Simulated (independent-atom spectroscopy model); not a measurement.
**ZnGeP₂: ion backscattering**

Material: ZnGeP₂, density 4.14 g/cm³ (from a cell in the Crystallography Open Database). Simulated ion backscattering from a thin film (Rutherford cross sections with L'Ecuyer screening, mean atomic weights, no energy loss or resonances); ideal resolution, and atoms about as light as the ion give no peak.

Input settings:

```yaml
task: "rbs"
elements: ["Zn", "Ge", "P"]
counts: [1, 1, 2]
density: 4.14   # g/cm^3
ion: "H"
ion_energy: 0.2   # MeV
scattering_angle: 120   # deg
```

Conditions: 0.2 MeV ¹H ions, scattering angle 120°.

```
energy (keV)  assignment  relative intensity  kinematic factor  cross section (b/sr)
       181.4           P                44.6            0.9070                  12.8
       191.0          Zn                88.1            0.9548                  50.6
       191.8          Ge               100.0            0.9592                  57.5
```

Question: How do the shares of the listed intensity compare with the atomic fractions?

Answer: Ge: 43.0 % of the intensity, 25.0 % of the atoms; Zn: 37.8 % of the intensity, 25.0 % of the atoms; P: 19.2 % of the intensity, 50.0 % of the atoms. The Rutherford cross section grows roughly as Z².
